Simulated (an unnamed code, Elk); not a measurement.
## Spin–orbit splittings in SrCd

```
Sr Cd
1.0
     4.03563    0.00000    0.00000
     0.00000    4.03563    0.00000
     0.00000    0.00000    4.03563
Sr Cd
1 1
Direct
  0.50000 0.50000 0.50000
  0.00000 0.00000 0.00000
```

Atom numbers follow the list: Sr1, Cd2.

Structure from Materials Project entry mp-30496 (possibly hypothetical), not relaxed further.

Methods: DFT, PBE, all-electron APW+lo, Dirac cores, scalar-relativistic bands (Elk 11.2.3 with local patches); DFT, PBE, all-electron APW+lo, Dirac cores, scalar-relativistic bands with second-variational spin-orbit coupling (Elk 11.2.3 with local patches).

Settings: a Γ-centred 8×8×8 k mesh, Fermi–Dirac smearing of 0.0816 eV, R·Kmax = 8 on the mean sphere radius, lmax = 10, no spin polarisation; local orbitals for empty d or f shells were added to the species files; the unnamed code's LAPW agrees with Elk's plain run of this crystal in finding no gap (where the two part, Elk's levels and gaps are left out).

Levels between -8 and 5 eV, each run counted from its own valence-band top where it has a gap, else its Fermi level. Scalar levels are listed once for both spins; with the coupling every spinor state is counted. Levels near the edges of the range can cross them.

At Γ (0.000, 0.000, 0.000) the scalar-relativistic levels are -5.75, 1.34 (×2), 3.90 (×3). What are they with spin–orbit coupling?

-5.76 (×2), 1.34 (×4), 3.62 (×2), 4.04 (×4).

At X (0.000, 0.500, 0.000) the scalar-relativistic levels are -3.61, -2.40, 1.73, 2.22 (×2). What are they with spin–orbit coupling?

-3.61 (×2), -2.40 (×2), 1.73 (×2), 2.16 (×2), 2.27 (×2).

At R (0.500, 0.500, 0.500) the scalar-relativistic levels are -0.83, -0.76 (×3), 4.47 (×3). What are they with spin–orbit coupling?

-0.86 (×2), -0.84 (×2), -0.70 (×4), 4.34 (×2), 4.54 (×4).

Wall times with 2 atoms in the input: unnamed code, 7.3 s on one thread (processor not recorded). Some hosts were shared, and the unnamed code was a development build.
